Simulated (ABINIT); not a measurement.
# Yb (Im-3m) in ABINIT: equation of state

Aim: energy against volume of Yb in PBE, for its equilibrium volume and stiffness.

All numbers are computed with ABINIT 10.8.3 (patched build); they aren't measurements. Logs are shortened: lines on timing, memory, paths and dates and some standing lists are left out, and cuts for length are marked. The log counts tension as positive stress, the text compression.

### Step 1. The structure

Symmetry: Im-3m, No. 229, cubic system. The conventional cell has a = 4.303 Å, b = 4.303 Å, c = 4.303 Å, α = 90.00°, β = 90.00°, γ = 90.00°. Yb (site symmetry m-3m) is surrounded by 8 Yb at 3.73 Å.

This isn't the form of Yb at room conditions, which is fcc.

### Step 2. Equation of state, PBE, collinear spin, ferromagnetic start

File run.abi:

```
# Datasets: one volume each
ndtset 7
getwfk -1
scalecart1 3*0.9795861087
scalecart2 3*0.9864848297
scalecart3 3*0.9932883884
scalecart4 3*1.0000000000
scalecart5 3*1.0066227096
scalecart6 3*1.0131594038
scalecart7 3*1.0196128224

# Pseudopotentials
pp_dirpath "./"
pseudos "Yb.GGA_PBE-JTH.xml"

# Structure
acell 3.7264778676 3.7264778676 3.7264778676 Angstrom
rprim
    -0.5773502692     0.5773502692     0.5773502692
     0.5773502692    -0.5773502692     0.5773502692
     0.5773502692     0.5773502692    -0.5773502692
ntypat 1
znucl 70
natom 1
typat 1
xred
     0.0000000000     0.0000000000     0.0000000000

# Plane-wave basis
ecut 544.227725 eV
pawecutdg 40.0

# k points
kptopt 1
ngkpt 9 9 9
nshiftk 1
shiftk 0.0 0.0 0.0

# Exchange and correlation
ixc 11

# Bands and occupations
nband 20
occopt 3
tsmear 0.05 eV

# Spin
nsppol 2
spinat
     0.0000000000     0.0000000000     1.0000000000

# SCF cycle
nstep 100
tolvrs 1.0e-9

# Output
iomode 3
prtwf 1
prtden 0
prteig 0
prtebands 0
enunit 1
```

Potentials or basis: JTH PAW PBE v2.0.

The run is started by

```bash
$ abinit run.abi > log 2>&1
```

run.abo:

```text
.Version 10.8.3 of ABINIT
 DATASET    1 : space group Im -3 m (#229); Bravais cI (body-center cubic)
================================================================================
 Values of the parameters that define the memory need for DATASET  1.
     intxc =       0    ionmov =       0      iscf =      17    lmnmax =      32
     lnmax =       8     mgfft =      30  mpssoang =       4    mqgrid =    3001
     natom =       1  nloc_mem =       2    nspden =       2   nspinor =       1
    nsppol =       2      nsym =      48    n1xccc =       1    ntypat =       1
    occopt =       3   xclevel =       2
       mpw =        1100          nfft =       27000          nkpt =          35
 PAW method is used; the additional fine FFT grid is defined by:
   mgfftf=        40    nfftf =     64000
================================================================================
================================================================================
[... 71 lines left out ...]
 DATASET    7 : space group Im -3 m (#229); Bravais cI (body-center cubic)
================================================================================
 Values of the parameters that define the memory need for DATASET  7.
     intxc =       0    ionmov =       0      iscf =      17    lmnmax =      32
     lnmax =       8     mgfft =      30  mpssoang =       4    mqgrid =    3001
     natom =       1  nloc_mem =       2    nspden =       2   nspinor =       1
    nsppol =       2      nsym =      48    n1xccc =       1    ntypat =       1
    occopt =       3   xclevel =       2
       mpw =        1240          nfft =       27000          nkpt =          35
 PAW method is used; the additional fine FFT grid is defined by:
   mgfftf=        45    nfftf =     91125
================================================================================
================================================================================

--------------------------------------------------------------------------------
------------- Echo of variables that govern the present computation ------------
--------------------------------------------------------------------------------
 -outvars: echo values of preprocessed input variables --------
            acell      7.0420225840E+00  7.0420225840E+00  7.0420225840E+00 Bohr
              amu      1.73040000E+02
             ecut      2.00000000E+01 Hartree
           enunit           1
           getwfk          -1
              ixc          11
           jdtset        1    2    3    4    5    6    7
         kptrlatt        9    0    0      0    9    0      0    0    9
          kptrlen1     6.20844075E+01
          kptrlen2     6.25216360E+01
          kptrlen3     6.29528334E+01
          kptrlen4     6.33782033E+01
          kptrlen5     6.37979387E+01
[... 119 lines left out ...]
tolerances: {tolvrs: 1.00E-09, }
...

     iter   Etot(hartree)      deltaE(h)  residm     nres2   difmagsph maxmagsph
 ETOT  1  -246.73825631979    -2.467E+02 1.003E+01 2.642E+02 6.425E-01 6.425E-01
 ETOT  2  -252.44905539058    -5.711E+00 2.441E-01 3.942E+02 1.922E-01 4.502E-01
 ETOT  3  -248.84901388453     3.600E+00 5.984E-01 1.316E+02 4.194E-01 3.081E-02
 ETOT  4  -248.56261088357     2.864E-01 1.268E-01 8.052E+01 2.011E-02 1.070E-02
 ETOT  5  -248.18263842541     3.800E-01 9.174E-02 4.270E+01 1.502E-02 4.317E-03
 ETOT  6  -247.94524751039     2.374E-01 1.045E-01 1.237E+01 3.905E-03 8.222E-03
 ETOT  7  -248.28625490865    -3.410E-01 1.359E+00 3.580E+02 1.900E-01 1.983E-01
 ETOT  8  -248.26356237589     2.269E-02 6.544E-02 3.962E+02 5.001E-01 6.983E-01
 ETOT  9  -247.88940575952     3.742E-01 1.456E+00 4.581E+00 6.996E-01 1.274E-03
 ETOT 10  -247.88447498317     4.931E-03 8.093E-03 3.073E+00 1.089E-02 1.216E-02
[... 43 further cycles ...]
 ETOT 54  -247.86150633328     2.851E-07 1.457E-06 1.313E-04 4.019E-03 4.137E-03
 ETOT 55  -247.86150665867    -3.254E-07 1.684E-06 9.674E-06 2.832E-03 1.305E-03
 ETOT 56  -247.86150672819    -6.952E-08 9.053E-07 2.967E-06 1.188E-03 1.162E-04
 ETOT 57  -247.86150676438    -3.619E-08 1.703E-07 7.670E-06 2.100E-04 9.381E-05
 ETOT 58  -247.86150675382     1.056E-08 2.493E-07 2.170E-07 4.771E-05 4.610E-05
 ETOT 59  -247.86150675569    -1.864E-09 6.853E-08 8.299E-08 3.143E-05 1.467E-05
 ETOT 60  -247.86150675575    -6.420E-11 7.388E-08 5.220E-08 1.836E-05 3.689E-06
 ETOT 61  -247.86150675571     4.664E-11 2.688E-08 7.322E-09 1.054E-05 6.855E-06
 ETOT 62  -247.86150675572    -1.066E-11 1.960E-08 2.344E-09 5.542E-06 1.314E-06
 ETOT 63  -247.86150675571     4.064E-12 2.274E-08 5.055E-11 4.043E-07 9.094E-07
[... 1377 lines left out ...]
-Cartesian components of stress tensor (GPa)         [Pressure= -3.4372E+00 GPa]
- sigma(1 1)=  3.43720417E+00  sigma(3 2)=  0.00000000E+00
- sigma(2 2)=  3.43720417E+00  sigma(3 1)=  0.00000000E+00
- sigma(3 3)=  3.43720417E+00  sigma(2 1)=  0.00000000E+00

== END DATASET(S) ==============================================================
================================================================================

 -outvars: echo values of variables after computation  --------
            acell      7.0420225840E+00  7.0420225840E+00  7.0420225840E+00 Bohr
           etotal1    -2.4786150676E+02
           etotal2    -2.4786111374E+02
           etotal3    -2.4786066843E+02
           etotal4    -2.4786016924E+02
           etotal5    -2.4785963503E+02
           etotal6    -2.4785906111E+02
           etotal7    -2.4785845435E+02
            fcart1    -0.0000000000E+00 -0.0000000000E+00 -0.0000000000E+00
            fcart2    -0.0000000000E+00 -0.0000000000E+00 -0.0000000000E+00
            fcart3    -0.0000000000E+00 -0.0000000000E+00 -0.0000000000E+00
            fcart4    -0.0000000000E+00 -0.0000000000E+00 -0.0000000000E+00
            fcart5    -0.0000000000E+00 -0.0000000000E+00 -0.0000000000E+00
            fcart6    -0.0000000000E+00 -0.0000000000E+00 -0.0000000000E+00
            fcart7    -0.0000000000E+00 -0.0000000000E+00 -0.0000000000E+00
            rprim1    -5.6556430356E-01  5.6556430356E-01  5.6556430356E-01
                       5.6556430356E-01 -5.6556430356E-01  5.6556430356E-01
                       5.6556430356E-01  5.6556430356E-01 -5.6556430356E-01
[... 17 lines left out ...]
                       5.8867373749E-01  5.8867373749E-01 -5.8867373749E-01
           strten1     6.9676648561E-05  6.9676648561E-05  6.9676648561E-05
                       0.0000000000E+00  0.0000000000E+00  0.0000000000E+00
           strten2     7.9221996105E-05  7.9221996105E-05  7.9221996105E-05
                       0.0000000000E+00  0.0000000000E+00  0.0000000000E+00
           strten3     8.8662293638E-05  8.8662293638E-05  8.8662293638E-05
                       0.0000000000E+00  0.0000000000E+00  0.0000000000E+00
           strten4     9.6941012439E-05  9.6941012439E-05  9.6941012439E-05
                       0.0000000000E+00  0.0000000000E+00  0.0000000000E+00
           strten5     1.0437855707E-04  1.0437855707E-04  1.0437855707E-04
                       0.0000000000E+00  0.0000000000E+00  0.0000000000E+00
           strten6     1.1127507033E-04  1.1127507033E-04  1.1127507033E-04
                       0.0000000000E+00  0.0000000000E+00  0.0000000000E+00
           strten7     1.1682819524E-04  1.1682819524E-04  1.1682819524E-04
                       0.0000000000E+00  0.0000000000E+00  0.0000000000E+00
 Calculation completed.
```

Wall time 17 min (1 thread of Arm Neoverse V1, shared host); peak memory 0.21 GiB.

What came out:

| Property | Result |
| --- | --- |
| Equilibrium volume | 33.97 Å³/atom (rough: see the caveat) |
| Bulk modulus | 25 GPa (rough) |

Energy against volume, from the lowest point:
```tsv
volume (Å³/atom)	energy (meV/atom)
37.446	0.00
38.242	10.69
39.039	22.81
39.836	36.40
40.633	50.93
41.429	66.55
42.226	83.06
```

Caveat: pressures at fixed basis lie under the slope of the energies; the minimum lies near or beyond the end of the volumes run. The state reached can hang on the start; a lower one may exist.
